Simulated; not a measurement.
Crystal: LaMg.

```
La Mg
1.0
     3.96500    0.00000    0.00000
     0.00000    3.96500    0.00000
     0.00000    0.00000    3.96500
La Mg
1 1
Direct
  0.50000 0.50000 0.50000
  0.00000 0.00000 0.00000
```

Base run:

| Quantity | Value |
| --- | --- |
| Program | unnamed code |
| Functional | r2SCAN |
| Potentials or basis | all-electron LAPW, scalar-relativistic |
| Cutoff | 118 eV (chosen from the basis error) |
| Basis error allowed | 0.001 eV/atom |
| k mesh | 7 × 7 × 7 |
| Occupations | fermi-dirac, width 0.05 eV |
| Spin | no spin polarisation |

Its results: pressure 0.6 GPa.

**Question.** The run is repeated on the same cell with these changes: functional from r2SCAN to PBEsol. What comes out?

**Answer.** Pressure -1.2 GPa.

Run times: of two timed runs behind this, the shorter took 12 s of wall time and the longer 21 s, on 2 threads of Intel Xeon at 2.5 GHz (Skylake/Cascade Lake). Shared hosts; development build.
